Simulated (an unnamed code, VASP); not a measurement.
**TiSe2: VASP beside the unnamed code**

```xyz
3
Lattice="3.5360 0.0000 0.0000 -1.7680 3.0623 0.0000 0.0000 0.0000 6.0040" Properties=species:S:1:pos:R:3 pbc="T T T"
Se    1.7680    1.0208    4.4718
Se    0.0000    2.0415    1.5322
Ti    0.0000    0.0000    0.0000
```

Alike in both runs: task relaxation of cell and atoms; functional PBE; k mesh 9 × 9 × 5; occupations fermi-dirac, width 0.05 eV; no spin polarisation.

|  | VASP | unnamed code |
| --- | --- | --- |
| version | VASP 6.6.1 | unnamed code |
| potentials or method | VASP PAW PBE potentials, release 54 (Se, Ti_sv) | unnamed-code PAW |
| plane-wave cutoff (eV) | 600 | 420 |
| valence electrons in the cell | 24 | 44 |

VASP gave:

* relaxed volume (Å³/atom): 24.05
* relaxed cell length with the largest relative difference (Å): 6.636
* energy change over the relaxation (meV/atom): -10

Problem. Which values does the unnamed code return?

Solution. Relaxed volume (Å³/atom): 24.40; relaxed cell length with the largest relative difference (Å): 6.737; energy change over the relaxation (meV/atom): -10.

The two sets of potentials don't hold the same shells in valence.

Caveats: this functional lacks dispersion, which binds the layers, so the pressure and a relaxed spacing across them are unreliable; the volume moved by +11 % from the deposited cell, more than functionals usually miss (VASP); the plane-wave basis is chosen anew once the cell has moved, so the energies of steps on either side of that aren't comparable (unnamed code); the volume moved by +13 % from the deposited cell, more than functionals usually miss (unnamed code). PBE usually gives volumes a little too large and moduli too small. Zero-point motion and thermal expansion aren't in these numbers.

Run times:

|  | VASP | unnamed code |
| --- | --- | --- |
| wall time | not given | 117 s |
| run on | 1 core | 2 threads |
| processor | Intel Xeon 6975P-C (Granite Rapids) | Intel Xeon at 2.5 GHz (Skylake/Cascade Lake) |
| launch command | `mpirun -np 1 vasp_std > vasp.out` | `dft run input.yaml --threads 2 --pin off --max-ram 5632MiB --backend cpu --events-out ev --progress --plain --runs-dir out` |

Each run was timed once on a shared host, so it is rough. The unnamed code's time covers its whole relaxation, of 11 steps. The unnamed code was a development build.
